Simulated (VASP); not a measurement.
LaOF:

```
La F O
1.0
     4.09100    0.00000    0.00000
     0.00000    4.09100    0.00000
     0.00000    0.00000    5.85200
La F O
2 2 2
Direct
  0.50000 0.00000 0.22200
  0.00000 0.50000 0.77800
  0.50000 0.50000 0.00000
  0.00000 0.00000 0.00000
  0.50000 0.50000 0.50000
  0.00000 0.00000 0.50000
```

* Program: VASP 6.6.1
* Task: single point
* Functional: PBE
* Potentials or basis: VASP PAW PBE potentials, release 64 (La, F, O)
* Cutoff: 520 eV
* k mesh: 7 × 7 × 5
* Occupations: fermi-dirac, width 0.05 eV
* Spin: no spin polarisation

On this cell: pressure -0.8 GPa; largest force 8.144 eV/Å; band gap on the k mesh 1.90 eV, indirect (least direct gap 1.91 eV).

The same run follows on a disturbed copy (atoms moved at random, drawn with an rms of 0.05 Å):

```xyz
6
Lattice="4.0910 0.0000 0.0000 0.0000 4.0910 0.0000 0.0000 0.0000 5.8520" Properties=species:S:1:pos:R:3 pbc="T T T"
La    2.0852    0.0516    1.3037
La    0.0141    2.0234    4.5175
F     1.9684    2.0740   -0.0261
F    -0.0407   -0.0003    0.0184
O     2.0037    2.0638    2.8957
O    -0.0163    0.0178    2.9372
```

**Question.** What does the disturbed cell give?

**Answer.** The energy moves by -45.1 meV/atom; pressure -0.9 GPa; largest force 7.862 eV/Å; band gap on the k mesh 2.06 eV, indirect (least direct gap 2.08 eV).

Forces on the atoms (eV/Å):
```
La  -0.493 -0.162  7.844
La  -0.404  0.150 -7.784
F    0.526  0.080  0.099
F    0.426 -0.067 -0.198
O    0.093 -0.106 -0.096
O   -0.148  0.106  0.135
```

Stress tensor (GPa, compression positive):
```
  5.33  -0.01   0.18
 -0.01   3.24  -0.68
  0.18  -0.68 -11.17
```

Caveats: spin-orbit coupling is left out, which moves the levels of the heavy elements; an odd mesh through Γ misses points on the zone boundary, where band edges often lie; forces of over 1 eV/Å show positions far from the minimum, so gaps and moduli don't describe the material at rest (some runs).

Cost: of two timed runs behind this (PBE single point; inputs of 6 atoms), the shorter took 79 s of wall time and the longer 5.2 min, on one MPI rank of Intel Xeon 6975P-C (Granite Rapids). Launch command: `mpirun -np 1 vasp_std > vasp.out`. The hosts were shared with other jobs, which can slow a run.
